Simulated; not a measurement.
# SrZrO3: the band gap up the ladder of functionals

An exercise on one series of results from a longer session: the logs are not shown, and one member is left open.

Code: an electronic-structure code. PAW datasets, plane waves. The values are computed, spin-unpolarised, and not measurements.

## Starting point

The cell was relaxed beforehand with r2SCAN.

Space group Imma (No. 74), orthorhombic; a = 5.825 Å, b = 8.181 Å, c = 5.843 Å in the conventional setting, 13.92 Å³ an atom. Sr has 5 O at 2.50–2.62 Å; Zr has 6 O at 2.10 Å; O has 2 Zr at 2.10 Å and 1 Sr at 2.50 Å; O has 2 Zr at 2.10 Å and 2 Sr at 2.62 Å.

Coordinates:

```cif
data_structure
_symmetry_space_group_name_H-M 'Imma'
_symmetry_Int_Tables_number 74
_cell_length_a 5.8254
_cell_length_b 8.1810
_cell_length_c 5.8432
_cell_angle_alpha 90.000
_cell_angle_beta 90.000
_cell_angle_gamma 90.000
_cell_volume 278.47
loop_
_atom_site_label
_atom_site_type_symbol
_atom_site_symmetry_multiplicity
_atom_site_Wyckoff_symbol
_atom_site_fract_x
_atom_site_fract_y
_atom_site_fract_z
_atom_site_occupancy
Sr1 Sr 4 e 0.50000 0.25000 0.98945 1
Zr1 Zr 4 a 0.00000 0.50000 0.00000 1
O1 O 4 e 0.50000 0.25000 0.41795 1
O2 O 8 g 0.25000 0.95493 0.25000 1
```

The first run:

The input, input.yaml:

```yaml
crystal:
  lattice:
    - [-2.912704273, 4.0904766169, 2.921620457]
    - [2.912704273, -4.0904766169, 2.921620457]
    - [2.912704273, 4.0904766169, -2.921620457]
  atoms:
    - { symbol: Sr, position: [0.2394504481, 0.4894504481, 0.75] }
    - { symbol: Sr, position: [0.7605495519, 0.5105495519, 0.25] }
    - { symbol: Zr, position: [0.5, 0.0, 0.5] }
    - { symbol: Zr, position: [0.0, 0.0, 0.0] }
    - { symbol: O, position: [0.6679502592, 0.9179502592, 0.75] }
    - { symbol: O, position: [0.3320497408, 0.0820497408, 0.25] }
    - { symbol: O, position: [0.2049338313, 0.5, 0.2049338313] }
    - { symbol: O, position: [0.7950661687, 0.0, 0.2950661687] }
    - { symbol: O, position: [0.2049338313, 0.0, 0.7049338313] }
    - { symbol: O, position: [0.7950661687, 0.5, 0.7950661687] }
kpoints:
  mp_grid: { grid: [6, 6, 6] }
  band_path:
    path:
      - [[0.0, 0.0, 0.0], [0.5, -0.5, 0.5], [0.3767607983604, -0.3767607983604, 0.6232392016396]]
      - [[-0.3767607983604, 0.3767607983604, 0.3767607983604], [0.0, 0.0, 0.0], [0.3775380502739, 0.3775380502739, -0.3775380502739]]
      - [[0.6224619497261, -0.3775380502739, 0.3775380502739], [0.5, -0.5, 0.5]]
      - [[0.0, 0.0, 0.0], [4.888752682393e-17, 0.5, 2.179146609749e-17], [0.25, 0.25, 0.25], [0.5, -1.440947569191e-16, 3.8076267537e-17], [0.0, 0.0, 0.0], [6.439341600381e-17, -3.663784038818e-17, 0.5], [0.25, 0.25, 0.25]]
    npoints: 10
hamiltonian:
  xc: pbe
scf:
  occupations: { method: fermi_dirac, width: 0.02 }
  n_extra_bands: 6
output:
  forces: true
  stress: true
  eigenvalues: true
```

On the command line:

```
> dft run input.yaml --threads 4 --pin off --max-ram 6451MiB --backend cpu --events-out ev --progress --plain --runs-dir out
```

Among the steps run: Band structure with PBE; r2SCAN; HSE06 at the same geometry; PBE+SOC at the same geometry; PBE0 at the same geometry.

One of the session's tables, all rows but one given; the rest of the session is left out.

| level | gap (eV) |
| --- | --- |
| PBE | 3.62 |
| r2SCAN | ? |
| HSE06 | 5.13 |
| PBE+SOC | 3.62 |
| PBE0 | 5.90 |

Q: Estimate the row for r2SCAN from the others.

As computed: gap (eV): 4.15. In the column «gap (eV)» it lies between PBE+SOC (3.62) and HSE06 (5.13).

Meshes: PBE 6×6×6, r2SCAN 6×6×6, HSE06 4×4×4, PBE+SOC 6×6×6, PBE0 4×4×4

In words: The gap runs from 3.62 eV (PBE+SOC) to 5.90 eV (PBE0). Against HSE06, PBE is short by 1.51 eV, at 71 % of it, and r2SCAN 81 %. PBE0 lies 0.76 eV above HSE06, which differs from it by screening the long-range exchange.

Limits of these values: Warnings in the runs' records: stress scf threshold loose, stress exchange threshold loose.

Timing: 5 timed runs behind this (inputs of 10 atoms) took 8 s to 1.8 min of wall time each (median 48 s), on 4 threads of Arm Neoverse V2. Among them: PBE band structure, 8 s; r2SCAN single point, 13 s; PBE0 single point, 1.8 min; HSE06 single point, 1.8 min. The times give a sense of scale, and aren't a controlled comparison. The hosts were shared, and the program was a development build.
